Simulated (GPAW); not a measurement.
ScCu:

```xyz
2
Lattice="3.2560 0.0000 0.0000 0.0000 3.2560 0.0000 0.0000 0.0000 3.2560" Properties=species:S:1:pos:R:3 pbc="T T T"
Cu    0.0000    0.0000    0.0000
Sc    1.6280    1.6280    1.6280
```

Base run:

* Program: GPAW 26.7.0
* Functional: PBEsol
* Potentials or basis: PAW data sets generated in the run's folder for this functional
* Cutoff: 600 eV
* Basis: pw
* k mesh: 8 × 8 × 8
* Occupations: gaussian, width 0.02 eV
* Spin: no spin polarisation

Its results: band gap on the k mesh none (metal or under the smearing width); pressure -3.6 GPa.

Question: The run is repeated on the same cell with these changes: functional from PBEsol to RPBE; potentials or basis from PAW data sets generated in the run's folder for this functional to the program's PAW data sets (release 1.2.1) made for this functional. What comes out?

Answer: Band gap on the k mesh none (metal or under the smearing width); pressure 3.4 GPa.

Caveats: with these Cu and Au data sets, volumes or pressures lay over 1.5 % or 2 GPa off other programs in two to four cells of ten.

Wall times with 2 atoms in the input: RPBE single point, 11 s; PBEsol single point, 13 s. They ran on one thread of AMD EPYC 9R14 (Zen 4). The times give a sense of scale, and aren't a controlled comparison. The hosts were shared with other jobs.
